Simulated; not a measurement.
# AsRu (Pnma): notebook, part 2 of 3

Earlier steps stand in the parts before.

### 3 Relaxation of cell and atoms, PBE

File input.yaml:

```yaml
crystal:
  lattice:
    - [5.7315034, 0.0, 0.0]
    - [0.0, 3.34277818, 0.0]
    - [0.0, 0.0, 6.36869092]
  atoms:
    - { symbol: Ru, position: [0.00542911, 0.75, 0.20446356] }
    - { symbol: Ru, position: [0.99457089, 0.25, 0.79553644] }
    - { symbol: Ru, position: [0.50542911, 0.75, 0.29553644] }
    - { symbol: Ru, position: [0.49457089, 0.25, 0.70446356] }
    - { symbol: As, position: [0.80377985, 0.75, 0.56990481] }
    - { symbol: As, position: [0.19622015, 0.25, 0.43009519] }
    - { symbol: As, position: [0.30377985, 0.75, 0.93009519] }
    - { symbol: As, position: [0.69622015, 0.25, 0.06990481] }
hamiltonian:
  xc: pbe
  pseudopotentials: { kind: paw }
kpoints:
  mp_grid: { grid: [5, 8, 4] }
scf:
  occupations: { method: fermi_dirac, width: 0.05 }
output:
  forces: true
  stress: true
  eigenvalues: true
  write_density: true
  write_potential: true
  elf: true
  volumetric_format: npy
relax:
  f_tol: 0.01
  max_steps: 40
  cell: { stress_tol: 0.05 }
```

Potentials or basis: built-in PAW.

Launch:

```
$ dft run input.yaml --threads 4 --pin off --max-ram 11264MiB --backend cpu --events-out ev --progress --plain --runs-dir out
```

The program printed:

```text
Warning: RAYON_NUM_THREADS=4 ignored (pool sized by the plan → 4); use --threads N
Engine: dft, aarch64-unknown-linux-gnu
Pseudopotentials: kind: paw
Pseudopotential: Ru, paw, valence charge 16, recommended cutoff 420 eV (normal), Ru.paw
Pseudopotential: As, paw, valence charge 15, recommended cutoff 420 eV (normal), As.paw
Functional definition: PBE
  parameter kappa = 0.804
  parameter beta = 0.06672455060314922
  exchange = pbe_x(kappa = kappa, mu = beta*pi^2/3)
  correlation = pbe_c(beta = beta)
Crystal: 8 atoms, lattice volume = 122.019 Å³
Basis set: ecut = 420 eV, 2401 PW (Γ), exchange–correlation on 80×48×90 points (8 copies of the dense FFT grid, shifted against one another)
Bands: 75, of which v1, the nominal top of the filled ones, is band 62 counted from 1 (61 counted from 0)
Symmetry: 8 space group operations
Space group: Pnma (ITA 62), of the structure as read, at distance tolerance 5.0e-5 Å
k-points: 45 of 160
Non-local potential: Ru, projectors of the file, l = 0: 3, l = 1: 2, l = 2: 2, l = 3: 1
Non-local potential: As, projectors of the file, l = 0: 2, l = 1: 2, l = 2: 3, l = 3: 1
PAW form: soft (Blöchl's): semilocal exchange-correlation on the pseudo side does not see the compensation charge
PAW one-centre angular grid: Ru, 590 points (default); XC on 64 Gauss nodes
PAW one-centre angular grid: As, 590 points (default); XC on 64 Gauss nodes
Initial density: superposition of atomic densities (neutral atoms: chi_scale 0, normalization atom), corrected by the library's trained network
Initial wavefunctions: pseudopotential atomic-orbital guess
Functional: x = pbe(κ = 0.804, μ = 0.2195149727645171), c = pbe(β = 0.06672455060314922)
SCF iter   1: F=—  HF=-42941.206142 eV  |F-HF|=—  |Δ(HF+E_count)|=         —  Δρ=7.12e-3  dr2=4.72e-2  ethr=1.77e-3  ⟨swp⟩=5.4  Hψ=11318  notcnv=0  defer=9
preconditioner: auto → Kerker (q_TF=auto, 2.736 Å⁻¹)  [metal: Δε(μ)=0.016 eV  Ē_g=7.944 eV  σ=0.050 eV  W_gap=0.08  n_scr=42 (ndim 8)  ℏωp=24.2 eV  f_vac=0.000  D(μ)=6.93/eV (n_scr^D=72)]
SCF iter   2: F=—  HF=-42941.201866 eV  |F-HF|=—  |Δ(HF+E_count)|=   4.28e-3  Δρ=3.67e-3  dr2=1.42e-2  ethr=3.81e-5  ⟨swp⟩=1.8  Hψ=4050  notcnv=0  defer=115
SCF iter   3: F=—  HF=-42941.199769 eV  |F-HF|=—  |Δ(HF+E_count)|=   2.10e-3  Δρ=5.70e-4  dr2=4.92e-4  ethr=1.15e-5  ⟨swp⟩=2.0  Hψ=4074  notcnv=0  defer=115
SCF iter   4: F=—  HF=-42941.199691 eV  |F-HF|=—  |Δ(HF+E_count)|=   7.74e-5  Δρ=1.36e-4  dr2=2.94e-5  ethr=3.97e-7  ⟨swp⟩=2.0  Hψ=5874  notcnv=0  defer=115
SCF iter   5: F=—  HF=-42941.199740 eV  |F-HF|=—  |Δ(HF+E_count)|=   4.83e-5  Δρ=8.27e-5  dr2=6.90e-6  ethr=2.37e-8  ⟨swp⟩=2.0  Hψ=5316  notcnv=0  defer=115
SCF iter   6: F=—  HF=-42941.199740 eV  |F-HF|=—  |Δ(HF+E_count)|=   2.09e-8  Δρ=2.10e-5  dr2=6.23e-7  ethr=5.56e-9  ⟨swp⟩=2.3  Hψ=4750  notcnv=0  defer=115
SCF iter   7: F=-42941.199740 eV  HF=-42941.199740 eV  |F-HF|=7.06e-9  |Δ(HF+E_count)|=   4.30e-8  Δρ=6.04e-6  dr2=4.99e-8  ethr=8.06e-11  ⟨swp⟩=12.4  Hψ=23307  notcnv=0
[... 101 lines left out ...]
  E_local      = -11217.189941  (includes V_loc(G=0)·N_el)
  E_nonlocal   = -1293.512418
  E_hartree    = 5119.769609
  E_xc         = -1081.247874
  E_vxc        = -1277.576975  (∫ρ·V_xc dr)
  E_paw        = -21196.180885  (= ΣΔE_a)
  E_vpaw       = 22.532343  (= ΣTr[D̂ρ^β])
  E_aug_tail   = -0.000690  (compensation charges beyond the density's cutoff)
  E_ewald      = -15757.155544
  E_smearing   = -0.052656  (= −TS)
  E_closure    = -0.000000  (closes the sum)
  Σ components = -42941.226300   (vs F -42941.226300, Δ=0.00e0)
--- Forces (eV/Å), atoms counted from 1 ---
  atom   1  Ru     0.00000737     0.00000000     0.00005206
  atom   2  Ru    -0.00000737    -0.00000000    -0.00005206
  atom   3  Ru     0.00000737    -0.00000000    -0.00005206
  atom   4  Ru    -0.00000737    -0.00000000     0.00005206
  atom   5  As     0.00019759     0.00000000     0.00003192
  atom   6  As    -0.00019759    -0.00000000    -0.00003192
  atom   7  As     0.00019759    -0.00000000    -0.00003192
  atom   8  As    -0.00019759     0.00000000     0.00003192
  max |Σ_I F_I| component: 4.34e-19 eV/Å
--- Stress (GPa, compression-positive) ---
        0.007672      -0.000000       0.000000
       -0.000000      -0.004992      -0.000000
        0.000000      -0.000000      -0.006442
  P = ⅓ Tr σ = -0.0013 GPa (-0.013 kbar)
--- Band table (eV; the first three rows and the last of 45) ---
  k-point 0: bands = ["-54.4038", "-54.3940", "-54.3830", "-54.3735", "-24.6623", "-24.6465", "-24.4647", "-24.4622", "-24.4336", "-24.4257", "-24.4103", "-24.4031", "-24.3885", "-24.3770", "-24.3654", "-24.3433", "-18.2033", "-18.2015", "-18.1938", "-18.1915", "-18.1879", "-18.1872", "-18.1777", "-18.1772", "-18.1479", "-18.1405", "-18.1396", "-18.1395", "-18.1386", "-18.1382", "-18.1375", "-18.1369", "-18.1321", "-18.1292", "-18.1243", "-18.1228", "3.9564", "5.7631", "6.5399", "7.1132", "11.1167", "11.2772", "13.1438", "13.1882", "13.6865", "13.7491", "13.8415", "13.9398", "14.2582", "14.6893", "15.5183", "15.6366", "15.9157", "16.0487", "16.1641", "16.2060", "16.6642", "16.9604", "17.1515", "17.2100", "17.2505", "17.6504", "17.7673", "18.7796", "19.1141", "20.2323", "20.5169", "20.5551", "20.5825", "22.1816", "22.8797", "23.4782", "23.8093", "24.0905", "24.1825"]
  k-point 1: bands = ["-54.4028", "-54.3962", "-54.3809", "-54.3745", "-24.6600", "-24.6488", "-24.4630", "-24.4614", "-24.4316", "-24.4215", "-24.4176", "-24.3957", "-24.3953", "-24.3794", "-24.3616", "-24.3466", "-18.2030", "-18.2017", "-18.1935", "-18.1918", "-18.1877", "-18.1872", "-18.1777", "-18.1773", "-18.1470", "-18.1420", "-18.1395", "-18.1394", "-18.1387", "-18.1384", "-18.1372", "-18.1369", "-18.1319", "-18.1298", "-18.1239", "-18.1229", "4.1505", "5.3634", "6.7047", "7.0586", "10.9599", "12.2211", "12.4702", "13.2199", "13.5577", "13.8001", "13.9878", "14.0882", "14.3960", "14.6960", "15.1005", "15.6905", "15.7381", "15.8146", "16.2049", "16.2361", "16.5909", "16.6844", "16.7421", "17.2113", "17.3903", "17.5195", "18.5659", "18.8458", "19.4369", "19.9752", "20.3528", "20.4356", "21.1787", "22.3143", "22.3407", "23.5137", "24.0943", "24.6495", "24.8931"]
  k-point 2: bands = ["-54.3999", "-54.3999", "-54.3773", "-54.3773", "-24.6544", "-24.6544", "-24.4609", "-24.4609", "-24.4260", "-24.4260", "-24.4099", "-24.4099", "-24.3860", "-24.3860", "-24.3541", "-24.3541", "-18.2023", "-18.2023", "-18.1926", "-18.1926", "-18.1874", "-18.1874", "-18.1775", "-18.1775", "-18.1447", "-18.1447", "-18.1392", "-18.1392", "-18.1387", "-18.1387", "-18.1369", "-18.1369", "-18.1311", "-18.1311", "-18.1233", "-18.1233", "4.6809", "4.6809", "6.9123", "6.9123", "11.4983", "11.4983", "13.2390", "13.2390", "13.7638", "13.7638", "13.9903", "13.9903", "14.4146", "14.4146", "15.1516", "15.1516", "15.6515", "15.6515", "16.1747", "16.1747", "16.5712", "16.5712", "16.8962", "16.8962", "17.3944", "17.3944", "19.4620", "19.4620", "19.7669", "19.7669", "19.8182", "19.8182", "22.0984", "22.0984", "22.8541", "22.8541", "24.9811", "24.9811", "25.1186"]
  k-point 44: bands = ["-54.3888", "-54.3888", "-54.3825", "-54.3825", "-24.5720", "-24.5720", "-24.5078", "-24.5078", "-24.4805", "-24.4805", "-24.4661", "-24.4661", "-24.3834", "-24.3834", "-24.3748", "-24.3748", "-18.1961", "-18.1961", "-18.1958", "-18.1958", "-18.1798", "-18.1798", "-18.1794", "-18.1794", "-18.1423", "-18.1423", "-18.1417", "-18.1417", "-18.1382", "-18.1382", "-18.1374", "-18.1374", "-18.1232", "-18.1232", "-18.1229", "-18.1229", "6.5236", "6.5236", "6.6811", "6.6811", "11.3656", "11.3656", "11.8559", "11.8559", "13.6244", "13.6244", "13.9867", "13.9867", "14.2875", "14.2875", "14.3075", "14.3075", "15.7158", "15.7158", "16.0994", "16.0994", "17.1144", "17.1144", "17.2902", "17.2902", "17.9900", "17.9900", "18.0332", "18.0332", "20.0507", "20.0507", "20.6757", "20.6757", "21.4038", "21.4038", "21.6431", "21.6431", "22.9445", "22.9445", "23.9965"]
--- Relaxed structure (7 steps of the walk, 7 accepted, 1 SCFs on fresh bases) ---
  F+E_penalty+E_count = -42941.22629994 eV   max|allowed force component| = 1.976e-4 eV/Å   (the final SCF, on the basis selected at the relaxed cell)
  cell:  # Å, volume = 123.7372 Å³
    - [5.738280967728757, -4.451061625024632e-33, -5.007444328152711e-34]
    - [-2.5959875864276166e-33, 3.3720635508459065, 2.384620535059343e-18]
    - [-5.5641361436009384e-34, 4.5432003954501006e-18, 6.394739191673243]
  atoms:
    - { symbol: Ru, position: [-0.00033180456114163755, 0.75, 0.2032626024099433] }
    - { symbol: Ru, position: [1.0003318045611418, 0.25, 0.7967373975900568] }
    - { symbol: Ru, position: [0.49966819543885843, 0.75, 0.29673739759005674] }
    - { symbol: Ru, position: [0.5003318045611416, 0.25, 0.7032626024099434] }
    - { symbol: As, position: [0.8037887859497329, 0.75, 0.5698105849658208] }
    - { symbol: As, position: [0.1962112140502672, 0.25, 0.43018941503417923] }
    - { symbol: As, position: [0.30378878594973285, 0.75, 0.9301894150341792] }
    - { symbol: As, position: [0.6962112140502672, 0.25, 0.06981058496582075] }
```

Run time: 52 s. Hardware: 4 threads of Arm Neoverse V2, shared host; peak memory 0.72 GiB.

What came out:

| Item | Value |
| --- | --- |
| Free energy | -42941.2263 eV |
| Relaxed volume | 15.47 Å³/atom |
| Relaxed cell | a = 5.738 Å, b = 3.372 Å, c = 6.395 Å, α = 90.00°, β = 90.00°, γ = 90.00° |
| Space group after relaxing (to 0.05 Å) | Pnma (No. 62) |
| Energy gained by relaxing | 3.3 meV/atom |
| Ionic steps | 8 |
| Pressure after relaxing | 0.0 GPa |
| Band gap on the k mesh | none (metal or under the smearing width) |

Step by step:
```tsv
step	energy change (eV)	largest force (eV/Å)	volume (Å³)
1	0.0000	0.1813	122.02
2	-0.0180	0.0795	124.65
3	-0.0224	0.0621	123.90
4	-0.0244	0.0572	123.92
5	-0.0259	0.0218	123.65
6	-0.0260	0.0082	123.71
7	-0.0261	0.0002	123.74
8	-0.0266	0.0002	123.74
```

Final structure:
```xyz
8
Lattice="5.7383 0.0000 0.0000 0.0000 3.3721 0.0000 0.0000 0.0000 6.3947" Properties=species:S:1:pos:R:3 pbc="T T T"
Ru   -0.0019    2.5290    1.2998
Ru    5.7402    0.8430    5.0949
Ru    2.8672    2.5290    1.8976
Ru    2.8710    0.8430    4.4972
As    4.6124    2.5290    3.6438
As    1.1259    0.8430    2.7509
As    1.7432    2.5290    5.9483
As    3.9951    0.8430    0.4464
```

Caveat: the plane-wave basis is chosen anew once the cell has moved, so the energies of steps on either side of that aren't comparable.

### 4 Relaxation of cell and atoms, PBEsol

Changes to input.yaml since step 3:

```diff
@@ -15,3 +15,3 @@
 hamiltonian:
-  xc: pbe
+  xc: pbesol
   pseudopotentials: { kind: paw }
@@ -25,6 +25,2 @@
   eigenvalues: true
-  write_density: true
-  write_potential: true
-  elf: true
-  volumetric_format: npy
 relax:
```

Launch:

```
$ dft run input.yaml --threads 4 --pin off --max-ram 11264MiB --backend cpu --events-out ev --progress --plain --runs-dir out
```

Run time: 43 s. Hardware: 4 threads of Arm Neoverse V2, shared host; peak memory 0.72 GiB.

The run converged. Its results:

- Free energy: -42520.3440 eV
- Relaxed volume: 14.89 Å³/atom
- Relaxed cell: a = 5.687 Å, b = 3.305 Å, c = 6.338 Å, α = 90.00°, β = 90.00°, γ = 90.00°
- Space group after relaxing (to 0.05 Å): Pnma (No. 62)
- Energy gained by relaxing: 6.3 meV/atom
- Ionic steps: 7
- Pressure after relaxing: 0.0 GPa
- Band gap on the k mesh: none (metal or under the smearing width)

Step by step:
| step | energy change (eV) | largest force (eV/Å) | volume (Å³) |
| --- | --- | --- | --- |
| 1 | 0.0000 | 0.1449 | 122.02 |
| 2 | -0.0204 | 0.1952 | 117.57 |
| 3 | -0.0453 | 0.1022 | 119.25 |
| 4 | -0.0502 | 0.0712 | 119.26 |
| 5 | -0.0513 | 0.0206 | 119.12 |
| 6 | -0.0514 | 0.0011 | 119.12 |
| 7 | -0.0507 | 0.0011 | 119.12 |

Final structure:
```yaml
crystal:
  lattice:
    - [5.68698, 0.00000, 0.00000]
    - [0.00000, 3.30514, 0.00000]
    - [0.00000, 0.00000, 6.33752]
  atoms:
    - { symbol: Ru, position: [0.99787, 0.75000, 0.20264] }
    - { symbol: Ru, position: [0.00213, 0.25000, 0.79736] }
    - { symbol: Ru, position: [0.49787, 0.75000, 0.29736] }
    - { symbol: Ru, position: [0.50213, 0.25000, 0.70264] }
    - { symbol: As, position: [0.80447, 0.75000, 0.56820] }
    - { symbol: As, position: [0.19553, 0.25000, 0.43180] }
    - { symbol: As, position: [0.30447, 0.75000, 0.93180] }
    - { symbol: As, position: [0.69553, 0.25000, 0.06820] }
```

Levels at points of the mesh, in eV from the Fermi level:
```csv
k point,band 60,band 61,band 62,band 63,band 64,band 65
"(0.00, 0.00, 0.00)",-0.86,-0.84,-0.41,-0.33,0.64,1.13
"(0.00, 0.00, -0.50)",-1.30,-0.71,-0.71,1.43,1.43,1.83
"(0.00, -0.50, 0.00)",-0.93,-0.11,-0.11,0.17,0.17,1.38
"(0.00, -0.50, -0.50)",-0.98,-0.02,-0.02,-0.01,-0.01,1.30
```

Caveat: the plane-wave basis is chosen anew once the cell has moved, so the energies of steps on either side of that aren't comparable; the PAW data sets come from PBE, with cores solved anew for the run's functional, which leaves a small shift of forces and pressure.

(Part 2 of 3 ends here.)
